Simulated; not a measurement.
## Choice of functional: CuCl

```xyz
2
Lattice="1.9053 1.1000 3.0543 -1.9053 1.1000 3.0543 0.0000 -2.2000 3.0543" Properties=species:S:1:pos:R:3 pbc="T T T"
Cu    0.0000    0.0000    0.1036
Cl    0.0000    0.0000    6.9244
```

Atoms are numbered in the order listed.

Conventional cell: a = 3.811 Å, b = 3.811 Å, c = 9.163 Å, α = 90.00°, β = 90.00°, γ = 120.00°. Around Cu (atom 1) lie 4 Cl at 2.31 to 2.34 Å. Around Cl (atom 2) lie 4 Cu at 2.31 to 2.34 Å.

Structure from Materials Project entry mp-22914 (possibly hypothetical), not relaxed further.

One fixed cell is solved with several functionals by all-electron LAPW, scalar-relativistically. A positive pressure means that the functional wants a larger cell.

Sampling and basis: a Γ-centred 10×10×10 k mesh, Fermi–Dirac smearing of 0.03 eV, basis error target 1 meV/atom, no spin polarisation.

| setting | P (GPa) | gap over the k mesh and a high-symmetry path (eV) | force Cl2 z (eV/Å) | lowest level at Γ above −25 eV, from the valence-band top or, without a gap, the Fermi level (eV) |
| --- | --- | --- | --- | --- |
| r²SCAN | ? | 0.95 | 0.020 | -18.02 |
| LDA | -5.05 | 0.44 | 0.029 | ? |
| PBEsol | -2.11 | 0.47 | 0.023 | -17.15 |
| PBE | 2.06 | 0.58 | 0.020 | -17.21 |

Question: Fill in "P (GPa)" for the row "r²SCAN".

Answer: -0.06.

Question: Fill in "lowest level at Γ above −25 eV, from the valence-band top or, without a gap, the Fermi level (eV)" for the row "LDA".

Answer: -17.01.

Cost: 4 timed runs behind this (inputs of 2 atoms) needed 29 to 60 s of wall time each, on one thread (processor not recorded). Launch command of the longest: `dft run input.yaml --threads 1 --pin off --max-ram 2048MiB --backend cpu --events-out ev --progress --plain --runs-dir out`. The program was a development build.
